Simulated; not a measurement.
# Mo3Se4: a single-point run

Wanted: field gradients for Mo3Se4.

Computed with an electronic-structure code (DFT, PBE, plane-wave PAW, default files, scalar-relativistic, unless a step's input says otherwise).

### Step 1. The structure to begin with

Symmetry: R-3, No. 148, trigonal system. The conventional cell has a = 9.545 Å, b = 9.545 Å, c = 11.210 Å, α = 90.00°, β = 90.00°, γ = 120.00°. Mo (site symmetry 1) has 5 Se at 2.55 to 2.60 Å and 4 Mo at 2.68 to 2.84 Å as nearest neighbours. Se (site symmetry 1) has 4 Mo at 2.55 to 2.60 Å as nearest neighbours. Se (site symmetry 3) has 3 Mo at 2.55 Å as nearest neighbours.

Coordinates:

```
CELL_PARAMETERS angstrom
4.77250 2.75540 3.73667
-4.77250 2.75540 3.73667
0.00000 -5.51081 3.73667
ATOMIC_POSITIONS crystal
Mo 0.22300 0.41290 0.54610
Mo 0.54610 0.22300 0.41290
Mo 0.41290 0.54610 0.22300
Mo 0.77700 0.58710 0.45390
Mo 0.45390 0.77700 0.58710
Mo 0.58710 0.45390 0.77700
Se 0.37920 0.12740 0.74470
Se 0.74470 0.37920 0.12740
Se 0.12740 0.74470 0.37920
Se 0.62080 0.87260 0.25530
Se 0.25530 0.62080 0.87260
Se 0.87260 0.25530 0.62080
Se 0.21370 0.21370 0.21370
Se 0.78630 0.78630 0.78630
```

### Step 2. Input and run

Input file input.yaml:

```yaml
crystal:
  lattice:
    - [4.7724994633, 2.7554038498, 3.73667]
    - [-4.7724994633, 2.7554038498, 3.73667]
    - [0.0, -5.5108076996, 3.73667]
  atoms:
    - { symbol: Mo, position: [0.223, 0.4129, 0.5461] }
    - { symbol: Mo, position: [0.5461, 0.223, 0.4129] }
    - { symbol: Mo, position: [0.4129, 0.5461, 0.223] }
    - { symbol: Mo, position: [0.777, 0.5871, 0.4539] }
    - { symbol: Mo, position: [0.4539, 0.777, 0.5871] }
    - { symbol: Mo, position: [0.5871, 0.4539, 0.777] }
    - { symbol: Se, position: [0.3792, 0.1274, 0.7447] }
    - { symbol: Se, position: [0.7447, 0.3792, 0.1274] }
    - { symbol: Se, position: [0.1274, 0.7447, 0.3792] }
    - { symbol: Se, position: [0.6208, 0.8726, 0.2553] }
    - { symbol: Se, position: [0.2553, 0.6208, 0.8726] }
    - { symbol: Se, position: [0.8726, 0.2553, 0.6208] }
    - { symbol: Se, position: [0.2137, 0.2137, 0.2137] }
    - { symbol: Se, position: [0.7863, 0.7863, 0.7863] }
kpoints:
  mp_grid: { grid: [1, 1, 1] }
scf:
  occupations: { method: fermi_dirac, width: 0.05 }
  max_iter: 50
hamiltonian:
  xc: pbe
  pseudopotentials: { kind: paw }
output:
  forces: true
  stress: true
  populations: true
  efg: { quadrupole_moments_barn: { Mo: -0.022 }, contact_densities: true }
```

The run is started by

```
dft run input.yaml --threads 4 --pin off --max-ram 8192MiB --backend cpu --events-out ev --progress --plain --runs-dir out
```

**Question.** How will this run end, and is anything wrong with its input?

The program finished normally, with warnings (gradients without spin orbit). That alone doesn't make the input a sound one.

The suspect setting: kpoints.mp_grid.grid is [1, 1, 1]. Band dispersion is ignored when only one k-point is used.

Run again and compare: set kpoints.mp_grid.grid to [5, 5, 5].

Time and hardware: of two timed runs behind this (inputs of 14 atoms), the shorter took 3.1 s of wall time and the longer 20 s, on 4 threads of Intel Xeon Platinum 8259CL (Skylake/Cascade Lake). The hosts were shared, so the times are rough. The program was a development build.
